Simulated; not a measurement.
Crystal: ScGa3.

```xyz
4
Lattice="4.0950 0.0000 0.0000 0.0000 4.0950 0.0000 0.0000 0.0000 4.0950" Properties=species:S:1:pos:R:3 pbc="T T T"
Ga    2.0475    2.0475    0.0000
Ga    2.0475    0.0000    2.0475
Ga    0.0000    2.0475    2.0475
Sc    0.0000    0.0000    0.0000
```

* Program: an electronic-structure code
* Task: relaxation of cell and atoms
* Functional: r2SCAN
* Dispersion: D4
* Potentials or basis: built-in PAW
* Cutoff: 500 eV (not typed: the program's choice for these potentials)
* k mesh: 7 × 7 × 7
* Occupations: fermi-dirac, width 0.05 eV
* Spin: no spin polarisation

At the start: volume 17.17 Å³/atom.

Problem. Where does the relaxation end?

Solution. It ends after 5 steps and the volume is 16.58 Å³/atom (-3.4 %); space group Pm-3m (No. 221, to 0.05 Å).

The path:
```
step  energy change (eV)  largest force (eV/Å)  volume (Å³)
   1              0.0000                0.0000        68.67
   2             -0.0164                0.0000        65.18
   3             -0.0212                0.0000        66.43
   4             -0.0213                0.0000        66.34
   5             -0.0201                0.0000        66.34
```

Final structure:
```
Ga Sc
1.0
     4.04814    0.00000    0.00000
     0.00000    4.04814    0.00000
     0.00000    0.00000    4.04814
Ga Sc
3 1
Direct
  0.50000 0.50000 0.00000
  0.50000 0.00000 0.50000
  0.00000 0.50000 0.50000
  0.00000 0.00000 0.00000
```

Caveat: the plane-wave basis is chosen anew once the cell has moved, so the energies of steps on either side of that aren't comparable; pairwise dispersion overbinds metals, which lowers pressure and volume; the PAW data sets come from PBE, with cores solved anew for the run's functional, which leaves a small shift of forces and pressure.

Timing: the r2SCAN+D4 cell relaxation behind this (4 atoms in its input) needed 13 s of wall time on 2 threads of Intel Xeon Platinum 8488C (Sapphire Rapids), with a peak memory of 0.58 GiB. Command: `dft run input.yaml --threads 2 --pin off --max-ram 5632MiB --backend cpu --events-out ev --progress --plain --runs-dir out`. The host was shared, so the time is rough. The program was a development build.
